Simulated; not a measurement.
# FeI₂

Computed with an electronic-structure code (plane waves, PAW, 420 eV cutoff): PBE, scalar-relativistic, collinear spin, Γ-centred 10×10×6 mesh, 0.05 eV Gaussian smearing; PAW files: the program's generated set soft_2.

```
Fe I
1.0
     4.02321    0.00000    0.00000
    -2.01160    3.48420    0.00000
     0.00000    0.00000    7.75760
Fe I
1 2
Cartesian
  0.0000 0.0000 0.0000
  0.0000 2.3228 1.6102
  2.0116 1.1614 6.1474
```

The chain of runs began from a cell as deposited in COD, expanded in volume. Of that entry: the entry's cell lengths or inner coordinates differ somewhat from later room-temperature determinations. The relaxation kept the space group but changed the cell's proportions, one axis by 10 % at equal volume, so the results may not describe the measured structure. The database's entry of this formula in the relaxed cell's space group, P-3m1, has axes of 4.040 × 4.040 × 6.750 Å and 31.80 Å³/atom (1963), the relaxed one 4.023 × 4.023 × 7.758 Å and 36.25.

Magnetic state: ferromagnetic, site spin moments Fe 3.44; I 0.16 μB.

The run above is the reference. The same cell was run again with other input settings; several of them aren't fit for production, so the rows show the settings' effect and aren't properties of the material.

```tsv
keys changed	outcome	ΔE (meV/atom)	P (GPa)	gap on the mesh (eV)	cell moment (μB)	largest force component (eV/Å)	SCF iterations	rough core-seconds	new warnings
none (reference)	converged	0.0	0.0	metal	4.00	0.003	–	–	–
scf.occupations.method: "gaussian" → "fermi_dirac"; scf.occupations.width: 0.05 → 0.3	converged	-13.2	0.0	metal	3.74	0.035	14	30	–
hamiltonian.xc: "pbe" → "revpbe"	converged	–	1.1	metal	4.00	0.124	13	30	–
scf.occupations.width: 0.05 → null; scf.occupations.method: "gaussian" → "tetrahedron_uncorrected"; basis.ecutwfc: 420 → "58.8 Ry"	converged	-1.2	0.0	metal	4.00	0.002	21	100	band table not solved further
scf.eigensolver.kind: "davidson"; scf.initial_density.chi_scale: 0.0	converged	0.0	0.0	metal	4.00	0.003	12	40	–
```

ΔE is the energy with the smearing extrapolated to zero. It is left out where the change alters the Hamiltonian or the spin treatment. The varied runs start from atomic densities (corrected by the program's trained start where that serves), with the default search for lower states unless a row changes it, while the reference went on from a saved state, so a magnet may end in another state whatever the setting.

What happens with these changes: hamiltonian.dispersion: "d3bjatm"; scf.occupations.width: 0.05 → null; scf.occupations.method: "gaussian" → "tetrahedron"?

outcome converged, P (GPa) -1.3, gap on the mesh (eV) metal, cell moment (μB) 4.00, largest force component (eV/Å) 0.028, SCF iterations 20, rough core-seconds 40, new warnings band table not solved further; dispersion switch in reach; stability check not made; tetrahedron derivatives may miss energy slope.

The pair part of a dispersion correction pulls inward (a three-body part mostly pushes out), and in metals and ionic crystals with large ions it often overbinds.

4 further runs (cut off, refused for memory, with changed atoms or starts, or in doubt) are left out.

Of the reference: For elements this heavy, spin–orbit coupling would shift levels and gaps; it isn't included here. Site moments are of spin, integrated over atomic spheres. The structure is built of weakly bound layers, and this functional has no dispersion term, so their spacing and all that hangs on it (volume, the soft elastic constants, low modes, dielectric constants) are poorly given. Compounds of this kind are often insulators, Mott or charge-transfer ones with an open 3d shell, so the metal found may come from the functional, which lacks a U or exact exchange, or from the structure.

Hardware used for the timed runs behind this: 4 threads of Intel Xeon Platinum 8488C (Sapphire Rapids). The hosts were shared, and the program was a development build.
